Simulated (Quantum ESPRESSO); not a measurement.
A calculation with Quantum ESPRESSO 7.5 of TiP (native input, structure typed inline):

Contents of pw.in:

```
&CONTROL
  calculation = 'scf'
  prefix = 'pwscf'
  outdir = './tmp'
  pseudo_dir = './pseudo'
  tprnfor = .true.
  tstress = .true.
  disk_io = 'low'
/
&SYSTEM
  ibrav = 0
  nat = 4
  ntyp = 2
  ecutwfc = 55
  ecutrho = 440
  nbnd = 25
  occupations = 'smearing'
  smearing = 'fd'
  degauss = 0.00367493
/
&ELECTRONS
  conv_thr = 8d-10
  electron_maxstep = 120
  mixing_beta = 0.5
/
ATOMIC_SPECIES
Ti    47.8670 ti_pbe_v1.4.uspp.F.UPF
P     30.9738 P.pbe-n-rrkjus_psl.1.0.0.UPF
CELL_PARAMETERS angstrom
   4.2339101657    0.0000000000    0.0000000000
  -2.1169550828    3.6666737608    0.0000000000
   0.0000000000    0.0000000000    4.8709240000
ATOMIC_POSITIONS crystal
Ti     0.3333333333    0.6666666667    0.2500000000
Ti     0.6666666667    0.3333333333    0.7500000000
P      0.6666666667    0.3333333333    0.2500000000
P      0.3333333333    0.6666666667    0.7500000000
K_POINTS automatic
7 7 6 0 0 0
```

Contents of pp_density.in:

```
&INPUTPP
  prefix = 'pwscf'
  outdir = './tmp'
  filplot = 'density.dat'
  plot_num = 0
/
&PLOT
  nfile = 1
  filepp(1) = 'density.dat'
  iflag = 3
  output_format = 6
  fileout = 'density.cube'
/
```

File pp_potential.in:

```
&INPUTPP
  prefix = 'pwscf'
  outdir = './tmp'
  filplot = 'potential.dat'
  plot_num = 11
/
&PLOT
  nfile = 1
  filepp(1) = 'potential.dat'
  iflag = 3
  output_format = 6
  fileout = 'potential.cube'
/
```

Potentials or basis: SSSP 1.3 efficiency PBE.

Command:

```sh
$ OMP_NUM_THREADS=1 pw.x -in pw.in > pw.out
$ OMP_NUM_THREADS=1 pp.x -in pp_density.in > pp_density.out
$ OMP_NUM_THREADS=1 pp.x -in pp_potential.in > pp_potential.out
```

The cell comes from a database or a generator and needn't be the stable form of this composition.

Task: Write the same calculation in another form: ASE script, Cartesian positions.

Result: As run:

File run.py:

```python
import numpy as np
from ase.calculators.espresso import Espresso, EspressoProfile
from ase.io import read

atoms = read('TiP.xyz')

input_data = {
    'control': {'calculation': 'scf', 'prefix': 'pwscf', 'outdir': './tmp', 'tprnfor': True, 'tstress': True, 'disk_io': 'nowf'},
    'system': {'ecutwfc': 55.0, 'ecutrho': 440.0, 'nbnd': 25, 'occupations': 'smearing', 'smearing': 'fd', 'degauss': 0.00367493},
    'electrons': {'conv_thr': 8e-10, 'electron_maxstep': 120, 'mixing_beta': 0.5},
}
pseudopotentials = {'Ti': 'ti_pbe_v1.4.uspp.F.UPF', 'P': 'P.pbe-n-rrkjus_psl.1.0.0.UPF'}
profile = EspressoProfile(command='pw.x', pseudo_dir='pseudo')
dft = Espresso(profile=profile, input_data=input_data, pseudopotentials=pseudopotentials, kpts=(7, 7, 6), koffset=(0, 0, 0))
atoms.calc = dft

print(f'energy {atoms.get_potential_energy():.8f} eV')
print('forces (eV/A)')
print(np.round(atoms.get_forces(), 6))
print('stress (eV/A^3, Voigt)')
print(np.round(atoms.get_stress(), 8))
print(f'Fermi level {dft.get_fermi_level():.4f} eV')
```

Contents of TiP.xyz:

```xyz
4
Lattice="4.2339101657 0.0000000000 0.0000000000 -2.1169550828 3.6666737608 0.0000000000 0.0000000000 0.0000000000 4.8709240000" Properties=species:S:1:pos:R:3 pbc="T T T"
Ti    -0.0000000002      2.4444491740      1.2177310000
Ti     2.1169550831      1.2222245868      3.6531930000
P      2.1169550831      1.2222245868      1.2177310000
P     -0.0000000002      2.4444491740      3.6531930000
```

Potentials or basis: SSSP 1.3 efficiency PBE.

The run is started by

```console
$ OMP_NUM_THREADS=1 python run.py
```

Both were run:

|  | native input, structure typed inline | ASE script, Cartesian positions |
| --- | --- | --- |
| Pressure | 0.1 GPa | 0.1 GPa |
| Band gap on the k mesh | none (metal or under the smearing width) | none (metal or under the smearing width) |

Keys that steer only the numerical path or the files written may differ.

Of two timed runs behind this (PBE single point; inputs of 4 atoms), the shorter took 40 s of wall time and the longer 42 s, on one thread of Intel Xeon 6975P-C (Granite Rapids). The hosts were shared, so the times are rough.
